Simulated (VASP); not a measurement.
CoTe:

```
Co Te
1.0
     3.88600    0.00000    0.00000
    -1.94300    3.36537    5.36000
     0.00000    0.00000   10.72000
Co Te
4 4
Direct
  0.00000 0.00000 0.00000
  0.00000 0.00000 0.25000
  0.00000 0.00000 0.50000
  0.00000 0.00000 0.75000
  0.33333 0.66667 0.79167
  0.66667 0.33333 0.20833
  0.33333 0.66667 0.29167
  0.66667 0.33333 0.70833
```

Program: VASP 6.6.1. Alike in all runs: task single point; potentials or basis VASP PAW PBE potentials, release 64 (Co, Te); cell as given; cutoff (eV) 450; smearing gaussian 0.05 eV.

**Question.** Order these runs on this cell by their pressure, lowest first.
A. level PBEsol+U; spin collinear, ferromagnetic start; U Co d U = 6 eV; k mesh 7 × 7 × 4
B. level PBEsol; spin off; k mesh 7 × 7 × 4
C. level PBEsol+U; spin collinear, ferromagnetic start; U Co d U = 4 eV; k mesh 10 × 10 × 6

**Answer.** B (-5.7 GPa), C (6.0 GPa), A (11.0 GPa).

Caveats: the PAW data sets were made with another functional, which shifts forces and pressure a little; the U is typed as a test and isn't derived for this compound (some runs).

Wall time of the runs with 8 atoms in the input: PBEsol single point, 7.5 min; PBEsol+U single point (2 runs), 42 to 48 min each. They ran on one MPI rank of Intel Xeon Platinum 8488C (Sapphire Rapids). The times give a sense of scale, and aren't a controlled comparison. The hosts were shared with other jobs, which can slow a run.
